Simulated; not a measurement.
## SiRu as a strained film

Level of theory: DFT PBE, scalar-relativistic, plane waves, PAW. Run with 420 eV cutoff, 18×18×18 k-mesh, Gaussian smearing of 0.10 eV, no spin polarisation.

The relaxed crystal:

```xyz
2
Lattice="2.9360 0.0000 0.0000 0.0000 2.9360 0.0000 0.0000 0.0000 2.9360" Properties=species:S:1:pos:R:3 pbc="T T T"
Si    1.4680    1.4680    1.4680
Ru    0.0000    0.0000    0.0000
```

The a-b plane is strained alike in both directions, as on a substrate, while c and the atoms relax within the symmetry that the strain leaves. Stress is positive in compression; energies are free energies at the smearing used, per atom. In a metal the modulus and the response of c depend on the k mesh and the smearing, and in simple metals such as Al they can be off by tens of per cent.

```csv
strain (%),c (Å),σ in plane (GPa),ΔE (meV/atom)
-6.0,3.0981,34.78,173.45
-4.0,3.0147,25.32,77.41
-2.0,2.9707,12.17,18.93
+0.0,2.9360,0.14,0.00
+2.0,2.9085,-10.34,16.78
+4.0,2.8838,-18.94,64.23
+6.0,2.8623,-25.94,137.52
```

Question: Get the biaxial modulus twice, from the stresses and from the energies of the innermost pair.

Answer: From stress: M = −Δσ/Δε = (12.17 − (-10.34)) / 0.040 = 563 GPa. Two in-plane directions each store σε/2, so the energy density is Mε²: M = (mean ΔE)/(V ε²) = 17.86 meV / (12.654 Å³ × 0.020²) × 0.16022 GPa Å³/meV = 565 GPa. The two agree.

Question: How well does Mε², with M from the stresses, predict the outermost points?

Answer: 160.0 meV predicted against 173.5 computed at -6.0 %; 160.0 meV predicted against 137.5 computed at +6.0 %. Compression costs more than stretching, the usual sign of bonds that stiffen as they shorten.

Question: How does c respond, and up to what thickness can a film with 1 % or 2 % misfit stay coherent on a thick substrate?

Answer: c answers with ε_c = −0.53 ε. In an isotropic solid that ratio is 2ν/(1 − ν), so ν = r/(2 + r) = 0.21. A film of thickness h stores Mε²h per area, 56.3 mJ/m² per nm at 1 %. The Matthews–Blakeslee balance for pure edge misfit dislocations, h = b/(8πf(1 + ν)) × (ln(h/b) + 1), with b taken as the in-plane vector a = 2.94 Å, solved by iteration, gives 3.3 nm at f = 1 % and 1.1 nm at 2 %. This is an isotropic estimate in which the moduli cancel; the real Burgers vector, glide system, anisotropy and slow kinetics can shift it by a factor of a few, mostly upward.

Wall-clock times with 2 atoms in the input, where recorded: PBE single point, 7.6 s; PBE cell relaxation (6 runs), 69 s to 1.7 min each. They ran on one thread (processor not recorded). Launch command: `dft run input.yaml --threads 1 --pin off --max-ram 1331MiB --backend cpu --events-out ev --progress --plain --runs-dir out`. Each time covers all that its run computed. The program was a development build.
